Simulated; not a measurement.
Space group Im-3m (No. 229). a = 6.368 Å, b = 6.368 Å, c = 6.368 Å, α = 90.00°, β = 90.00°, γ = 90.00°
| atom | site | symmetry | x | y | z |
| --- | --- | --- | --- | --- | --- |
| Hg | 8c | .-3m | 0.2500 | 0.2500 | 0.2500 |
| Pt | 2a | m-3m | 0.0000 | 0.0000 | 0.0000 |

Equation of state of this Hg4Pt structure (not necessarily the ground state), with shape and atoms relaxed at each volume where symmetry leaves them free. It has no gap at any of these volumes. All numbers below come from DFT PBE, scalar-relativistic, plane waves, PAW.

Cutoff 420 eV; k points 8×8×8 on the computed 5-atom cell (Γ-centred); Gaussian smearing, width 0.10 eV; no spin polarisation.

| V (Å³/atom) | E − E(largest V) (meV/atom) | P (GPa) |
| --- | --- | --- |
| 22.722 | 57.13 | 11.67 |
| 23.496 | 10.45 | 7.78 |
| 24.271 | -19.24 | 4.61 |
| 25.045 | -35.11 | 2.04 |
| 25.820 | -39.74 | -0.05 |
| 26.595 | -35.28 | -1.73 |
| 27.369 | -23.57 | -3.02 |
| 28.402 | 0.00 | -4.22 |

**Question.** Fit a third-order Birch–Murnaghan equation to E(V).

**Answer.** V0 = 25.80 Å³/atom, B0 = 62 GPa, B0' = 6.4.

Spin-orbit coupling is left out, which matters for the bands of heavy elements.

Wall-clock times with 5 atoms in the input, where recorded: PBE single point (7 runs), 7.5 to 11 s each; PBE cell relaxation, 20 s. They ran on one thread of Arm Neoverse V2. Each time covers all that its run computed. The hosts were shared, and the program was a development build.
